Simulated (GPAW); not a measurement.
Crystal: In.

```
In
1.0
    -1.88253    1.88253    1.88253
     1.88253   -1.88253    1.88253
     1.88253    1.88253   -1.88253
In
1
Direct
  0.00000 0.00000 0.00000
```

This isn't the form of In at room conditions, which is tetragonal.

| Property | Result |
| --- | --- |
| Program | GPAW 26.7.0 |
| Task | relaxation of cell and atoms |
| Functional | BLYP |
| Potentials or basis | PAW data sets generated in the run's folder for this functional |
| Cutoff | 600 eV |
| Basis | pw |
| k mesh | 10 × 10 × 10 |
| Occupations | fermi-dirac, width 0.05 eV |
| Spin | no spin polarisation |

At the start: pressure 5.3 GPa; volume 26.69 Å³/atom.

How do energy, volume and symmetry change on relaxing?

Over 4 steps the energy falls by 63.5 meV/atom and the volume is 31.02 Å³/atom (+16.2 %); space group Im-3m (No. 229, to 0.05 Å).

The path:
```tsv
step	energy change (eV)	largest force (eV/Å)	pressure (GPa)	volume (Å³)
1	0.0000	0.0000	5.29	26.69
2	-0.0288	0.0000	3.60	27.71
3	-0.0619	0.0000	0.64	30.35
4	-0.0635	0.0000	0.10	31.02
```

Final structure:
```
In
1.0
    -1.97933    1.97933    1.97933
     1.97933   -1.97933    1.97933
     1.97933    1.97933   -1.97933
In
1
Cartesian
  0.0000 0.0000 0.0000
```

Caveat: the real-space grid changes only in steps as the cell moves; the volume moved by over 15 % at a fixed basis, so the end points are rough.

Cost: the BLYP cell relaxation behind this took 57 s of wall time on one thread of Arm Neoverse N1. The host was shared with other jobs.
